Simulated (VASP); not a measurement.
# AgO (F-43m) in VASP: further runs

One crystal, AgO, is run at these levels: PBE+D3(BJ), LDA, PBE; tasks: single point, electron localisation function.

Everything below comes from runs of VASP 6.6.1. Logs are shortened: lines on timing, memory, paths and dates and some standing lists are left out, and cuts for length are marked.

### Step 1. Starting point

Symmetry: F-43m, No. 216, cubic system. Conventional cell: a = 4.816 Å, b = 4.816 Å, c = 4.816 Å, α = 90.00°, β = 90.00°, γ = 90.00°. Ag (site symmetry -43m) is surrounded by 4 O at 2.09 Å. O (site symmetry -43m) is surrounded by 4 Ag at 2.09 Å.

### Step 2. Single point, PBE+D3(BJ)

Input file run.py:

```python
from ase.calculators.vasp import Vasp
from ase.dft.bandgap import bandgap
from ase.io import read

atoms = read('AgO.cif', primitive_cell=True, subtrans_included=False)
calc = Vasp(
    directory='calc',
    xc='pbe',
    pp='PBE',
    setups={'base': 'minimal', 'O': '_s'},
    prec='Accurate',
    encut=450,
    ediff=1e-07,
    ismear=0,
    sigma=0.01,
    lreal=False,
    lasph=True,
    nelm=60,
    algo='Normal',
    isif=2,
    lwave=False,
    lcharg=True,
    ivdw=12,
    lelf=True,
    lvhar=True,
    isym=1,
    kpts=[10, 10, 10],
    gamma=True,
    nbands=16,
    nelect=16.5,
)
atoms.calc = calc

print('energy (eV):', atoms.get_potential_energy())
print('free energy (eV):', atoms.get_potential_energy(force_consistent=True))
print('forces (eV/A):')
print(atoms.get_forces())
print('stress (eV/A^3, Voigt):', atoms.get_stress())
print('Fermi level (eV):', calc.get_fermi_level())
gap, top, bottom = bandgap(calc)
print('band gap (eV):', gap, 'from (spin, k, band)', top, 'to', bottom)
```

Input file AgO.cif:

```cif
data_AgO
_cell_length_a 4.81600000
_cell_length_b 4.81600000
_cell_length_c 4.81600000
_cell_angle_alpha 90.00000000
_cell_angle_beta 90.00000000
_cell_angle_gamma 90.00000000
_space_group_name_H-M_alt 'F-43m'
_space_group_name_Hall 'F -4 2 3'
_space_group_IT_number 216
loop_
_space_group_symop_operation_xyz
'x,y,z'
'y,-x,-z'
'-x,-y,z'
'-y,x,-z'
'x,-y,-z'
'y,x,z'
'-x,y,-z'
'-y,-x,z'
'z,x,y'
'-z,y,-x'
'z,-x,-y'
'-z,-y,x'
'-z,x,-y'
'z,y,x'
'-z,-x,y'
'z,-y,-x'
'y,z,x'
'-x,-z,y'
'-y,z,-x'
'x,-z,-y'
'-y,-z,x'
'x,z,y'
'y,-z,-x'
'-x,z,-y'
'x,y+1/2,z+1/2'
'y,-x+1/2,-z+1/2'
'-x,-y+1/2,z+1/2'
'-y,x+1/2,-z+1/2'
'x,-y+1/2,-z+1/2'
'y,x+1/2,z+1/2'
'-x,y+1/2,-z+1/2'
'-y,-x+1/2,z+1/2'
'z,x+1/2,y+1/2'
'-z,y+1/2,-x+1/2'
'z,-x+1/2,-y+1/2'
'-z,-y+1/2,x+1/2'
'-z,x+1/2,-y+1/2'
'z,y+1/2,x+1/2'
'-z,-x+1/2,y+1/2'
'z,-y+1/2,-x+1/2'
'y,z+1/2,x+1/2'
'-x,-z+1/2,y+1/2'
'-y,z+1/2,-x+1/2'
'x,-z+1/2,-y+1/2'
'-y,-z+1/2,x+1/2'
'x,z+1/2,y+1/2'
'y,-z+1/2,-x+1/2'
'-x,z+1/2,-y+1/2'
'x+1/2,y,z+1/2'
'y+1/2,-x,-z+1/2'
'-x+1/2,-y,z+1/2'
'-y+1/2,x,-z+1/2'
'x+1/2,-y,-z+1/2'
'y+1/2,x,z+1/2'
'-x+1/2,y,-z+1/2'
'-y+1/2,-x,z+1/2'
'z+1/2,x,y+1/2'
'-z+1/2,y,-x+1/2'
'z+1/2,-x,-y+1/2'
'-z+1/2,-y,x+1/2'
'-z+1/2,x,-y+1/2'
'z+1/2,y,x+1/2'
'-z+1/2,-x,y+1/2'
'z+1/2,-y,-x+1/2'
'y+1/2,z,x+1/2'
'-x+1/2,-z,y+1/2'
'-y+1/2,z,-x+1/2'
'x+1/2,-z,-y+1/2'
'-y+1/2,-z,x+1/2'
'x+1/2,z,y+1/2'
'y+1/2,-z,-x+1/2'
'-x+1/2,z,-y+1/2'
'x+1/2,y+1/2,z'
'y+1/2,-x+1/2,-z'
'-x+1/2,-y+1/2,z'
'-y+1/2,x+1/2,-z'
'x+1/2,-y+1/2,-z'
'y+1/2,x+1/2,z'
'-x+1/2,y+1/2,-z'
'-y+1/2,-x+1/2,z'
'z+1/2,x+1/2,y'
'-z+1/2,y+1/2,-x'
'z+1/2,-x+1/2,-y'
'-z+1/2,-y+1/2,x'
'-z+1/2,x+1/2,-y'
'z+1/2,y+1/2,x'
'-z+1/2,-x+1/2,y'
'z+1/2,-y+1/2,-x'
'y+1/2,z+1/2,x'
'-x+1/2,-z+1/2,y'
'-y+1/2,z+1/2,-x'
'x+1/2,-z+1/2,-y'
'-y+1/2,-z+1/2,x'
'x+1/2,z+1/2,y'
'y+1/2,-z+1/2,-x'
'-x+1/2,z+1/2,-y'
loop_
_atom_site_label
_atom_site_type_symbol
_atom_site_symmetry_multiplicity
_atom_site_Wyckoff_symbol
_atom_site_fract_x
_atom_site_fract_y
_atom_site_fract_z
_atom_site_occupancy
Ag1 Ag 4 a 0.0000000000 0.0000000000 0.0000000000 1
O1 O 4 c 0.2500000000 0.2500000000 0.2500000000 1
```

Potentials or basis: VASP PAW PBE potentials, release 64 (Ag, O_s).

On the command line:

```console
python run.py
```

What it wrote:

```text
energy (eV): -10.07520828
free energy (eV): -10.07526685
forces (eV/A):
[[-0. -0. -0.]
 [ 0.  0.  0.]]
stress (eV/A^3, Voigt): [ 0.15343934  0.15343934  0.15343934  0.         -0.          0.        ]
Fermi level (eV): 4.51819135
band gap (eV): 0.0 from (spin, k, band) (None, None, None) to (None, None, None)
```

OUTCAR:

```text
ENCUT = 450.000000
   NELECT = 16.500000
   EDIFF = 1.00e-07
   GGA = PE
   PREC = Accurate
   ISIF = 2
   ISMEAR = 0
   ISYM = 1
   NELM = 60
   IVDW = 12
   LASPH = .TRUE.
   LREAL = .FALSE.
 IVDW          = 12

 ion  position               nearest neighbor table
   1  0.000  0.000  0.000-   2 2.09   2 2.09   2 2.09   2 2.09
   2  0.250  0.250  0.250-   1 2.09   1 2.09   1 2.09   1 2.09

  LATTYP: Found a face centered cubic cell.
 ALAT       =     4.8160000000

  Lattice vectors:

 A1 = (   0.0000000000,   2.4080000000,   2.4080000000)
 A2 = (   2.4080000000,   0.0000000000,   2.4080000000)
 A3 = (   2.4080000000,   2.4080000000,   0.0000000000)

Analysis of symmetry for initial positions (statically):
=====================================================================
 Subroutine PRICEL returns:
 Original cell was already a primitive cell.

 Routine SETGRP: Setting up the symmetry group for a
 face centered cubic supercell.

 Subroutine GETGRP returns: Found 24 space group operations
 (whereof 24 operations were pure point group operations)
 out of a pool of 48 trial point group operations.

The static configuration has the point symmetry T_d .

Analysis of symmetry for dynamics (positions and initial velocities):
=====================================================================
 Subroutine PRICEL returns:
 Original cell was already a primitive cell.

 Routine SETGRP: Setting up the symmetry group for a
 face centered cubic supercell.

 Subroutine GETGRP returns: Found 24 space group operations
 (whereof 24 operations were pure point group operations)
 out of a pool of 48 trial point group operations.

[... 127 lines left out ...]
   AEXX    =    0.0000 exact exchange contribution
   IVDW    =    12    specifies the selected vdW correction
   LEPSILON=     F    determine dielectric tensor
   LRPA    =     F    only Hartree local field effects (RPA)
 non-spin polarized calculation
 Gauss-broadening in eV      SIGMA  =   0.01
  energy-cutoff  :      450.00
  volume of cell :       27.93
 maximum number of plane-waves:       620
   NGX = 11   NGY = 11   NGZ = 11

 number of electron      16.5000007 magnetization

 Free energy of the ion-electron system (eV)
  ---------------------------------------------------
  ext. energy  EPLUGINS =         0.00000000
  ---------------------------------------------------
  free energy    TOTEN  =        -9.51092076 eV

  energy without entropy =       -9.51080362  energy(sigma->0) =       -9.51086219

 E-fermi :   4.5182     XC(G=0): -10.7383

 val. band max:        4.5142992808   @ k =   0.5000   0.1000   0.0000
 cond. band min:       4.5829607920   @ k =   0.5000   0.1000   0.0000
 fundamental gap:      0.0686615112
 Fermi energy:         4.5181913523

 k-point     1 :       0.0000    0.0000    0.0000
  band No.  band energies     occupation
      1     -13.6071      2.00000
      2      -1.2254      2.00000
      3      -1.2254      2.00000
      4      -1.2254      2.00000
      5       1.4853      2.00000
      6       1.4853      2.00000
[... 433 lines left out ...]
      3      -0.3069      2.00000
      4      -0.2725      2.00000
      5       1.2391      2.00000
      6       1.7469      2.00000
[... 8 lines left out ...]
     15      26.9178      0.00000
     16      27.7433      0.00000

 [... further k-points ...]

------------------------ aborting loop because EDIFF is reached ----------------------------------------

 Edisp (eV)   -0.56435

 E8    (eV) :    -0.2253

  FORCE on cell =-STRESS in cart. coord.  units (eV):
  Direction    XX          YY          ZZ          XY          YZ          ZX
  --------------------------------------------------------------------------------------
  -------------------------------------------------------------------------------------
  Total      -4.28485    -4.28485    -4.28485     0.00000     0.00000     0.00000
  in kB    -245.83693  -245.83693  -245.83693     0.00000     0.00000     0.00000
  external pressure =     -245.84 kB  Pullay stress =        0.00 kB

 VOLUME and BASIS-vectors are now :
 -----------------------------------------------------------------------------
  energy-cutoff  :      450.00
  volume of cell :       27.93
      direct lattice vectors                 reciprocal lattice vectors
     0.000000000  2.408000000  2.408000000    -0.207641196  0.207641196  0.207641196
     2.408000000  0.000000000  2.408000000     0.207641196 -0.207641196  0.207641196
     2.408000000  2.408000000  0.000000000     0.207641196  0.207641196 -0.207641196

 POSITION                                       TOTAL-FORCE (eV/Angst)
 -----------------------------------------------------------------------------------
      0.00000      0.00000      0.00000        -0.000000     -0.000000     -0.000000
      1.20400      1.20400      1.20400         0.000000      0.000000      0.000000
 -----------------------------------------------------------------------------------
    total drift:                               -0.000001     -0.000001     -0.000000

  FREE ENERGIE OF THE ION-ELECTRON SYSTEM (eV)
  ---------------------------------------------------
  free  energy   TOTEN  =       -10.0752668493 eV

  energy  without entropy=      -10.0751497022  energy(sigma->0) =      -10.07520828
```

INCAR:

```text
ENCUT = 450.000000
NELECT = 16.500000
SIGMA = 0.010000
EDIFF = 1.00e-07
ALGO = Normal
GGA = PE
PREC = Accurate
ISIF = 2
ISMEAR = 0
ISYM = 1
NBANDS = 16
NELM = 60
IVDW = 12
LASPH = .TRUE.
LCHARG = .TRUE.
LELF = .TRUE.
LVHAR = .TRUE.
LWAVE = .FALSE.
LREAL = .FALSE.
```

Wall time 12 s (1 thread of AMD EPYC 9R45 (Zen 5), shared host); peak memory 0.12 GiB.

The run converged, but some of its settings lie outside the range that counts as converged (typed here: ISYM = 1; ENCUT = 450; NELECT = 16.500000), so its numbers aren't taken as properties of the crystal.

What came out:

| Quantity | Value |
| --- | --- |
| Free energy | -10.0753 eV |
| Band gap on the k mesh | none (metal or under the smearing width) |
| Dispersion energy per atom | -0.282 eV |

Caveat: the cell is charged against a uniform background, so pressure and absolute levels hang on convention; pairwise dispersion overbinds metals, which lowers pressure and volume.

### Step 3. Electron localisation function, LDA

Input file INCAR:

```
PREC     = Accurate       # precision mode
ENCUT    = 520            # plane-wave cutoff, eV
EDIFF    = 1E-7           # SCF threshold, eV
ISMEAR   = -5             # smearing method
SIGMA    = 0.01           # smearing width, eV
LREAL    = False          # projectors in reciprocal space
LASPH    = True           # aspherical terms in the spheres
NELM     = 100            # most SCF steps
ALGO     = Normal         # electronic algorithm
ISIF     = 2              # what is computed and relaxed
LWAVE    = False          # write WAVECAR
LCHARG   = True           # write CHGCAR
LELF     = True           # ELF
```

AgO.cif is that of step 2.

Input file KPOINTS:

```
Automatic mesh
0
Gamma
  6 6 6
```

Input file POSCAR:

```
Ag O 
 1.0000000000000000
     4.8159999999999998    0.0000000000000000    0.0000000000000000
     0.0000000000000000    4.8159999999999998    0.0000000000000000
     0.0000000000000000    0.0000000000000000    4.8159999999999998
 Ag  O  
   4   4
Cartesian
  0.0000000000000000  0.0000000000000000  0.0000000000000000
  0.0000000000000000  2.4079999999999999  2.4079999999999999
  2.4079999999999999  0.0000000000000000  2.4079999999999999
  2.4079999999999999  2.4079999999999999  0.0000000000000000
  1.2040000000000000  1.2040000000000000  1.2040000000000000
  1.2040000000000000  3.6120000000000001  3.6120000000000001
  3.6120000000000001  3.6120000000000001  1.2040000000000000
  3.6120000000000001  1.2040000000000000  3.6120000000000001
```

Potentials or basis: VASP PAW LDA potentials, release 64 (Ag, O).

On the command line:

```console
ase convert -i cif -o vasp AgO.cif POSCAR
cat potpaw_LDA.64/Ag/POTCAR potpaw_LDA.64/O/POTCAR > POTCAR
mpirun -np 1 vasp_std > vasp.out
```

It took 82 s on 1 thread of AMD EPYC 9R45 (Zen 5), shared host; peak memory 0.17 GiB.

Results (log left out):

```yaml
Free_energy: -35.9133 eV
Pressure: 5.7 GPa
Band_gap_on_the_k_mesh: none (metal or under the smearing width)
```

Levels at points of the mesh, in eV from the Fermi level:
```
           k point  band 30  band 31  band 32  band 33  band 34  band 35  band 36  band 37  band 38  band 39
(0.00, 0.00, 0.00)    -1.47    -1.47    -1.47    -1.47     0.17     0.90     0.90     0.90     5.99     5.99
(0.50, 0.00, 0.00)    -0.67    -0.39    -0.39    -0.09    -0.09    -0.09    -0.09     2.90     2.90     7.64
(0.50, 0.50, 0.00)    -1.17    -1.17    -1.17     0.12     0.12     0.12     0.12     5.11     5.11     5.11
(0.50, 0.50, 0.50)    -0.06    -0.06    -0.06    -0.06    -0.06    -0.06    -0.06     5.37     5.37     5.37
```

Caveat: tetrahedron occupations give inexact forces and stress in metals.

(Continued in part 2 of 2.)
